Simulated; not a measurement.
YPb₃ in the AuCu3-type structure

**What was measured.** A cell as deposited of cubic YPb3 (space group Pm-3m), temperature not stated, from the Crystallography Open Database (1964), has a = 4.814 Å and 27.89 Å³/atom.

The computed numbers are results of PBE, scalar-relativistic (no spin polarisation) in a plane-wave PAW code at 420 eV, Γ-centred 8×8×8 mesh, 0.05 eV Gaussian smearing. The datasets are the program's generated set soft_2.

Space group Pm-3m (No. 221). a = 4.899 Å, b = 4.899 Å, c = 4.899 Å, α = 90.00°, β = 90.00°, γ = 90.00°
| atom | site | symmetry | x | y | z |
| --- | --- | --- | --- | --- | --- |
| Y | 1a | m-3m | 0.0000 | 0.0000 | 0.0000 |
| Pb | 3c | 4/mm.m | 0.0000 | 0.5000 | 0.5000 |

The start was a prototype's sites filled with these elements; the Crystallography Open Database holds the compound in this structure.

The cell above was scaled in volume, its shape and atoms being fixed by the lattice's symmetry. Energies are counted from the cell above.

```csv
V (Å³/atom),ΔE (meV/atom),P from the stress (GPa)
27.771,15.22,3.17
28.212,7.81,2.21
28.800,1.87,1.04
29.388,0.00,0.00
29.975,1.76,-0.94
30.563,6.76,-1.77
31.445,19.57,-2.85
32.326,37.81,-3.76
```

Task: Do the energies and the pressures agree? Compare −ΔE/ΔV between neighbouring points (1 meV/Å³ = 0.1602 GPa) with the mean of their pressures.

Result: 
| interval (Å³/atom) | −ΔE/ΔV (GPa) | mean P (GPa) |
| --- | --- | --- |
| 27.77 to 28.21 | 2.7 | 2.7 |
| 28.21 to 28.80 | 1.6 | 1.6 |
| 28.80 to 29.39 | 0.5 | 0.5 |
| 29.39 to 29.98 | -0.5 | -0.5 |
| 29.98 to 30.56 | -1.4 | -1.4 |
| 30.56 to 31.44 | -2.3 | -2.3 |
| 31.44 to 32.33 | -3.3 | -3.3 |
They differ by 0.02 GPa at most.

Task: What do the two routes give for V0, B0 and B0′?

Result: A third-order Birch–Murnaghan fit of the energies: V0 = 29.38 Å³/atom, B0 = 49 GPa, B0′ = 4.8. A polynomial of P in ln V, with B = −dP/d ln V at P = 0: V0 = 29.39 Å³/atom, B0 = 49 GPa, B0′ = 4.6.

B0·V0 = 49.4 GPa × 29.38 Å³ = 9.06 eV/atom sets the scale: near the minimum ΔE ≈ ½ B0 V0 x², with x = V/V0 − 1, and a pressure of 0.5 GPa squeezes the volume by about 1 %. At the ends of the curve: x = −5.5 % predicts 13.7 meV/atom and the run gives 15.2; x = +10.0 % predicts 45.4 meV/atom and the run gives 37.8. The curve is steeper than the parabola on the compressed side and flatter on the expanded side: the bulk modulus rises with pressure.

**Comparison.** The computed cell (4.899 Å, 29.39 Å³/atom) differs from the database's by +5.4 % in volume, about +1.8 % in length. PBE usually overestimates volumes by a few per cent. The static lattice also lacks zero-point motion and thermal expansion, roughly 0.9 to 2.1 % in volume at 300 K (room temperature assumed) by Grüneisen's rule, γ·3k_BT/(B0·V0) with γ of 1 to 2.5, so its own overestimate is larger than the figure. Spin–orbit coupling, left out, also moves the volume of such heavy elements' compounds.

Scalar-relativistic only: spin–orbit splittings of the heavy atoms' levels are missing. The run is a metal.

Cost: 8 of the runs behind this (PBE single point; inputs of 4 atoms) took 3.8 to 29 s of wall time each (median 4 s), on 2 threads of Arm Neoverse V2. Launch command: `dft run input.yaml --threads 2 --pin off --max-ram 2662MiB --backend cpu --events-out ev --progress --plain --runs-dir out`. The hosts were shared, and the program was a development build.
